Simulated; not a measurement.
Bulk crystal (Te3As2) after relaxation:

```
CELL_PARAMETERS angstrom
7.07092 -2.01272 -0.06306
7.07092 2.01272 -0.06306
-0.95456 0.00000 9.69512
ATOMIC_POSITIONS crystal
Te 0.02938 0.02938 0.28551
Te 0.97062 0.97062 0.71449
Te 0.78165 0.78165 0.34071
Te 0.21835 0.21835 0.65929
Te 0.37661 0.37661 0.03810
Te 0.62339 0.62339 0.96190
As 0.20048 0.20048 0.14151
As 0.79952 0.79952 0.85849
As 0.61544 0.61544 0.44782
As 0.38456 0.38456 0.55218
```

Miller indices refer to the conventional cell of C2/m (No. 12), a = 14.142 Å, b = 4.025 Å, c = 9.742 Å, α = 90.00°, β = 96.13°, γ = 90.00°. The bulk's gap is 0.25 eV.

Consider the (100) slab of 10 planes, 7.9 Å thick with 15 Å of vacuum as cut; outer planes Te (top) and Te (bottom), atoms at the bulk's places.

Theory: DFT PBEsol, scalar-relativistic, plane waves, PAW. Cutoff 420 eV; k points 9×4×1 on the computed 12-atom cell (Γ-centred); Gaussian smearing, width 0.05 eV; no spin polarisation. A dipole correction removes the field between periodic images along c.

The slab isn't stoichiometric (Te2As), so its surface energy depends on the chemical potentials; it is given with the excess atoms taken from the element's standard state, a limit at which the compound may itself be unstable, so the figure can be too low.

**Question.** Estimate the surface energy with the excess atoms taken from the elements.

**Answer.** 0.75 J/m².

**Question.** Predict the gap of the slab on the mesh.

**Answer.** None (metal or semimetal).

**Question.** Give the work function.

**Answer.** 5.46 eV.

Spin-orbit coupling is left out, which matters for the bands of heavy elements. Gaps are read on the k points sampled, so a band crossing between them can be missed.

Timing: 4 of the runs behind this (inputs of 2 to 12 atoms) needed 3.1 s to 7.2 min of wall time each, on 1 to 4 threads of Intel Xeon at 2.5 GHz (Skylake/Cascade Lake), where recorded. Launch command of the longest: `dft run input.yaml --threads 1 --pin off --max-ram 2560MiB --backend cpu --events-out ev --progress --plain --runs-dir out`. Some hosts were shared with other jobs. The program was a development build.
